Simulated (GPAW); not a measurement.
The system is CuCl.

```
CELL_PARAMETERS angstrom
1.91716 1.10687 3.06856
-1.91716 1.10687 3.06856
0.00000 -2.21374 3.06856
ATOMIC_POSITIONS crystal
Cu 0.98729 0.98729 0.98729
Cl 0.24571 0.24571 0.24571
```

The cell is a database's computed one.

Base run:

- Program: GPAW 26.7.0
- Functional: PBE
- Potentials or basis: GPAW PAW data sets (gpaw-data 1.2.1)
- Cutoff: 500 eV
- Basis: pw
- k mesh: 7 × 7 × 7
- Occupations: fermi-dirac, width 0.001 eV
- Spin: no spin polarisation
- Hubbard terms: Cu d U = 8.0 eV

Its results: band gap on the k mesh 2.22 eV, direct.

Q: The run is repeated on the same cell with these changes: occupations from fermi-dirac, width 0.001 eV to fermi-dirac, width 0.05 eV; hubbard terms from Cu d U = 8.0 eV to none. What comes out?

A: Band gap on the k mesh 0.54 eV, direct.

Caveats: the long-wavelength limit can be off by several per cent where d states take part (some runs); response on these states lacks terms of the Hamiltonian (some runs); an odd mesh through Γ misses points on the zone boundary, where band edges often lie (some runs).

Timing: of two timed runs behind this (inputs of 2 atoms), the shorter took 38 s of wall time and the longer 6.2 min, on one thread of Intel Xeon at 2.5 GHz (Skylake/Cascade Lake). For example: PBE single point, 38 s. The hosts were shared, so the times are rough.
